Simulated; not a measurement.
# MoS2 with fluorine replacing S: do the settings matter for the field gradients?

This input was run with an electronic-structure code:

```yaml
crystal:
  lattice:
    - [9.507, 0.0, 0.0]
    - [-4.7535, 8.2333035138, 0.0]
    - [0.0, 0.0, 12.324]
  atoms:
    - { symbol: Mo, position: [0.1111111111, 0.2222222222, 0.25] }
    - { symbol: Mo, position: [0.1111111111, 0.5555555556, 0.25] }
    - { symbol: Mo, position: [0.1111111111, 0.8888888889, 0.25] }
    - { symbol: Mo, position: [0.4444444444, 0.2222222222, 0.25] }
    - { symbol: Mo, position: [0.4444444444, 0.5555555556, 0.25] }
    - { symbol: Mo, position: [0.4444444444, 0.8888888889, 0.25] }
    - { symbol: Mo, position: [0.7777777778, 0.2222222222, 0.25] }
    - { symbol: Mo, position: [0.7777777778, 0.5555555556, 0.25] }
    - { symbol: Mo, position: [0.7777777778, 0.8888888889, 0.25] }
    - { symbol: Mo, position: [0.2222222222, 0.1111111111, 0.75] }
    - { symbol: Mo, position: [0.2222222222, 0.4444444444, 0.75] }
    - { symbol: Mo, position: [0.2222222222, 0.7777777778, 0.75] }
    - { symbol: Mo, position: [0.5555555556, 0.1111111111, 0.75] }
    - { symbol: Mo, position: [0.5555555556, 0.4444444444, 0.75] }
    - { symbol: Mo, position: [0.5555555556, 0.7777777778, 0.75] }
    - { symbol: Mo, position: [0.8888888889, 0.1111111111, 0.75] }
    - { symbol: Mo, position: [0.8888888889, 0.4444444444, 0.75] }
    - { symbol: Mo, position: [0.8888888889, 0.7777777778, 0.75] }
    - { symbol: F, position: [0.1111111111, 0.2222222222, 0.623] }
    - { symbol: S, position: [0.1111111111, 0.5555555556, 0.623] }
    - { symbol: S, position: [0.1111111111, 0.8888888889, 0.623] }
    - { symbol: S, position: [0.4444444444, 0.2222222222, 0.623] }
    - { symbol: S, position: [0.4444444444, 0.5555555556, 0.623] }
    - { symbol: S, position: [0.4444444444, 0.8888888889, 0.623] }
    - { symbol: S, position: [0.7777777778, 0.2222222222, 0.623] }
    - { symbol: S, position: [0.7777777778, 0.5555555556, 0.623] }
    - { symbol: S, position: [0.7777777778, 0.8888888889, 0.623] }
    - { symbol: S, position: [0.2222222222, 0.1111111111, 0.123] }
    - { symbol: S, position: [0.2222222222, 0.4444444444, 0.123] }
    - { symbol: S, position: [0.2222222222, 0.7777777778, 0.123] }
    - { symbol: S, position: [0.5555555556, 0.1111111111, 0.123] }
    - { symbol: S, position: [0.5555555556, 0.4444444444, 0.123] }
    - { symbol: S, position: [0.5555555556, 0.7777777778, 0.123] }
    - { symbol: S, position: [0.8888888889, 0.1111111111, 0.123] }
    - { symbol: S, position: [0.8888888889, 0.4444444444, 0.123] }
    - { symbol: S, position: [0.8888888889, 0.7777777778, 0.123] }
    - { symbol: S, position: [0.1111111111, 0.2222222222, 0.877] }
    - { symbol: S, position: [0.1111111111, 0.5555555556, 0.877] }
    - { symbol: S, position: [0.1111111111, 0.8888888889, 0.877] }
    - { symbol: S, position: [0.4444444444, 0.2222222222, 0.877] }
    - { symbol: S, position: [0.4444444444, 0.5555555556, 0.877] }
    - { symbol: S, position: [0.4444444444, 0.8888888889, 0.877] }
    - { symbol: S, position: [0.7777777778, 0.2222222222, 0.877] }
    - { symbol: S, position: [0.7777777778, 0.5555555556, 0.877] }
    - { symbol: S, position: [0.7777777778, 0.8888888889, 0.877] }
    - { symbol: S, position: [0.2222222222, 0.1111111111, 0.377] }
    - { symbol: S, position: [0.2222222222, 0.4444444444, 0.377] }
    - { symbol: S, position: [0.2222222222, 0.7777777778, 0.377] }
    - { symbol: S, position: [0.5555555556, 0.1111111111, 0.377] }
    - { symbol: S, position: [0.5555555556, 0.4444444444, 0.377] }
    - { symbol: S, position: [0.5555555556, 0.7777777778, 0.377] }
    - { symbol: S, position: [0.8888888889, 0.1111111111, 0.377] }
    - { symbol: S, position: [0.8888888889, 0.4444444444, 0.377] }
    - { symbol: S, position: [0.8888888889, 0.7777777778, 0.377] }
total_charge: 1
kpoints:
  mp_grid: { grid: [3, 3, 2] }
scf:
  occupations: { method: gaussian, width: 1.0 }
  max_iter: 80
hamiltonian:
  xc: pbe
  pseudopotentials: { kind: paw }
output:
  forces: true
  stress: true
  populations: true
  efg:
    quadrupole_moments_barn: { Mo: -0.022, S: -0.0694 }
    contact_densities: true
```

```sh
dft run input.yaml --threads 4 --pin off --max-ram 8192MiB --backend cpu --events-out ev --progress --plain --runs-dir out
```

It converged. Of its output the block on the nuclei alone is shown, without the SCF iterations, energies, forces and stress (one atom of each set, the first 14 sets):

```
--- PAW observables at the nuclei: V_zz in 10²¹ V/m², potentials from the cell's mean, atoms counted from 1 ---
  atom   1  Mo V_zz =    -7.370105   η = 0.0000   by run symmetry: allowed   C_q = +3.9206 MHz
            electrostatic potential = -6350.931022 V   contact ρ = 595254.639264 e/Å³
  atom   2  Mo V_zz =    -7.398223   η = 0.0033   by run symmetry: allowed   C_q = +3.9355 MHz
            electrostatic potential = -6350.931463 V   contact ρ = 595254.586552 e/Å³
  atom   6  Mo V_zz =    -7.352894   η = 0.0000   by run symmetry: allowed   C_q = +3.9114 MHz
            electrostatic potential = -6350.930295 V   contact ρ = 595254.547668 e/Å³
  atom   8  Mo V_zz =    -7.335215   η = 0.0000   by run symmetry: allowed   C_q = +3.9020 MHz
            electrostatic potential = -6350.930459 V   contact ρ = 595254.556967 e/Å³
  atom  10  Mo V_zz =   +10.339755   η = 0.8808   by run symmetry: allowed   C_q = -5.5003 MHz
            electrostatic potential = -6350.737336 V   contact ρ = 595250.951645 e/Å³
  atom  12  Mo V_zz =    -7.171966   η = 0.0312   by run symmetry: allowed   C_q = +3.8152 MHz
            electrostatic potential = -6350.905174 V   contact ρ = 595254.300864 e/Å³
  atom  14  Mo V_zz =    -7.549960   η = 0.0527   by run symmetry: allowed   C_q = +4.0163 MHz
            electrostatic potential = -6350.898232 V   contact ρ = 595254.711125 e/Å³
  atom  19  F  V_zz =    +1.081063   η = 0.0000   by run symmetry: allowed
            electrostatic potential = -741.754619 V   contact ρ = 3130.296145 e/Å³
  atom  20  S  V_zz =    -4.191194   η = 0.4106   by run symmetry: allowed   C_q = +7.0332 MHz
            electrostatic potential = -1636.456034 V   contact ρ = 19771.542505 e/Å³
  atom  24  S  V_zz =    -4.875083   η = 0.0000   by run symmetry: allowed   C_q = +8.1808 MHz
            electrostatic potential = -1636.442380 V   contact ρ = 19771.618060 e/Å³
  atom  26  S  V_zz =    -4.997601   η = 0.0000   by run symmetry: allowed   C_q = +8.3864 MHz
            electrostatic potential = -1636.441020 V   contact ρ = 19771.684345 e/Å³
  atom  28  S  V_zz =    -4.871663   η = 0.0012   by run symmetry: allowed   C_q = +8.1751 MHz
            electrostatic potential = -1636.476122 V   contact ρ = 19771.556213 e/Å³
  atom  30  S  V_zz =    -4.854419   η = 0.0029   by run symmetry: allowed   C_q = +8.1461 MHz
            electrostatic potential = -1636.476715 V   contact ρ = 19771.566556 e/Å³
  atom  32  S  V_zz =    -4.824910   η = 0.0075   by run symmetry: allowed   C_q = +8.0966 MHz
            electrostatic potential = -1636.474478 V   contact ρ = 19771.553353 e/Å³
```

Question: Can these gradients be trusted, and how do they compare with a run on standard settings?

Answer: No. Against the standard input the change is `scf.occupations`: {method: fermi_dirac, width: 0.01} → {method: gaussian, width: 1.0}; `scf.max_iter`: not typed → 80. A site carries the number of its first atom; V_zz in 10²¹ V/m².

```json
{"site": "Mo6", "atom": "6", "V_zz standard": "-7.35", "η standard": "0.00", "V_zz here": "-7.35", "η here": "0.00"}
{"site": "Mo10", "atom": "10", "V_zz standard": "12.68", "η standard": "0.92", "V_zz here": "10.34", "η here": "0.88"}
{"site": "Mo12", "atom": "12", "V_zz standard": "-7.47", "η standard": "0.19", "V_zz here": "-7.17", "η here": "0.03"}
{"site": "Mo14", "atom": "14", "V_zz standard": "-8.22", "η standard": "0.02", "V_zz here": "-7.55", "η here": "0.05"}
{"site": "F", "atom": "19", "V_zz standard": "1.65", "η standard": "0.00", "V_zz here": "1.08", "η here": "0.00"}
{"site": "S20", "atom": "20", "V_zz standard": "-4.57", "η standard": "0.28", "V_zz here": "-4.19", "η here": "0.41"}
{"site": "S26", "atom": "26", "V_zz standard": "-5.48", "η standard": "0.00", "V_zz here": "-5.00", "η here": "0.00"}
{"site": "S37", "atom": "37", "V_zz standard": "-4.54", "η standard": "0.00", "V_zz here": "-4.12", "η here": "0.00"}
{"site": "S38", "atom": "38", "V_zz standard": "-5.97", "η standard": "0.42", "V_zz here": "-5.25", "η here": "0.33"}
{"site": "S42", "atom": "42", "V_zz standard": "-5.25", "η standard": "0.00", "V_zz here": "-4.69", "η here": "0.00"}
{"site": "S44", "atom": "44", "V_zz standard": "-5.37", "η standard": "0.00", "V_zz here": "-4.90", "η here": "0.00"}
{"site": "S50", "atom": "50", "V_zz standard": "-5.02", "η standard": "0.01", "V_zz here": "-4.85", "η here": "0.01"}
```

The largest change of V_zz is on Mo10, from 12.68 to 10.34. In per cent, |V_zz| changes by -18 to 0 on Mo, -34 on F, -12 to -3 on S (all sites that start above 0.5). Where |V_zz| stays above 0.1, η moves most on Mo12, from 0.19 to 0.03. The table leaves out 9 of the 21 sites, with |V_zz| up to 7.46; their tensors move by 0.43 at most along any direction. The statements above cover all sites. SCF iterations: 14 and 9. The changed input holds a smearing of electronvolts, so its numbers aren't properties of the crystal.

On the reference run: The defect repeats with the cell of 54 atoms, so it feels its images: sites between two images don't show the values beside a lone defect, and zeros or small values of η there can come from the images' arrangement. Mo and S carry a gradient in the pure host already, so the values there aren't the defect's effect alone. A uniform background compensates the cell's charge. Without spin–orbit coupling (the program notes it for Mo) the gradients can shift by some per cent, and by up to a factor of two as the program warns. The neighbours have not yet relaxed around the defect (largest force 2.1 eV/Å), and relaxing can change the values around it severalfold.

Time and hardware: of two timed runs behind this (inputs of 54 atoms), the shorter took 1.9 min of wall time and the longer 2.1 min, on 4 threads of Arm Neoverse V1. The machines were shared with other jobs. The program was a development build.
